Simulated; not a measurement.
**ZnIn2O4: Quadrupolar parameters**

The cell is a Materials Project structure (computed, not necessarily an observed phase).

Space group Fd-3m:1 (No. 227); a = 9.0552 Å.

```
site  Wyckoff  site symmetry       x       y       z
  Zn       8a           -43m  0.7500  0.7500  0.2500
  In      16d           .-3m  0.3750  0.3750  0.6250
   O      32e            .3m  0.8811  0.8811  0.3811
```

One atom of each set is listed; the run and its k-mesh use a cell of 14 atoms with edges of 6.40, 6.40, 6.40 Å.

Level of theory: DFT, PBE, plane waves and PAW (field gradients read without the response of the frozen cores, which leaves them typically 4 to 6 % off), scalar-relativistic, 420 eV cutoff, Γ-centred 4×4×4 k-points, Fermi–Dirac smearing 0.02 eV.

V_zz is the principal component of the electric field gradient with the largest magnitude, η = (V_xx − V_yy)/V_zz and C_Q = eQV_zz/h.

⁶⁷Zn: I = 5/2, Q = 122.0 mb; In-115: I = 9/2, Q = 772.0 mb; O-17: I = 5/2, Q = -25.58 mb. Quadrupole moments are those of Pyykkö's year-2017 table.

```csv
site,atoms,first shell,V_zz (10²¹ V/m²),η,C_Q (MHz)
Zn,2,4 O at 2.06 Å,0.00,–,0
In,4,6 O at 2.21 Å,-2.42,0.00,-45.1
O,8,"1 Zn at 2.06 Å, 3 In at 2.21 Å",3.82,0.00,-2.36
```

An axis of threefold or higher order runs through In and O, so V_zz lies along it and η is zero. Zn sits on a cubic site, where every gradient vanishes.

Without spin–orbit coupling (the program notes it for In) the gradients can shift by some per cent, and by up to a factor of two, as the program warns.

The run took 6.3 s of wall time (6.2 s of CPU time) and 0.54 GiB at its peak, on 1 thread of Intel Xeon 6975P-C (Granite Rapids) (x86_64; 16 cores open to the job, memory cap 3.0 GiB, no GPU), a shared host with a load of 0.8 a core.
